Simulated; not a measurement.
All numbers below come from DFT PBEsol, scalar-relativistic, plane waves, PAW. Settings: cutoff 420 eV, Γ-centred meshes no coarser than 0.19 Å⁻¹ for metals and 0.3 Å⁻¹ for insulators (2π included), Gaussian smearing.

Temperature and zero-point effects are left out. The comparison covers the computed candidates alone. For metals, differences of a few meV/atom aren't resolved. No run is spin-polarised.

15 distinct structures were compared, and only named types are asked about.

(1) Which is lower for Zr, the beta-tungsten (A15) or the bcc structure, and by how much?

(2) Which is lower for Zr, the samarium (9R) or the bcc structure, and by how much?

(3) Which is lower for Zr, the beta-tungsten (A15) or the hcp structure, and by how much?

Results:

(1) The bcc structure, by 51 meV/atom. It takes 21.8 Å³/atom against 22.0.

(2) The samarium (9R) structure, by 40 meV/atom. It takes 22.4 Å³/atom against 21.8.

(3) The hcp structure, by 116 meV/atom. It takes 22.5 Å³/atom against 22.0.

Run times: 26 of the runs behind this (PBEsol cell relaxation) needed 4.9 s to 18 min of wall time each (median 54 s), on 1 to 2 threads of Intel Xeon Platinum 8488C (Sapphire Rapids), where recorded. Some hosts were shared, and the program was a development build.
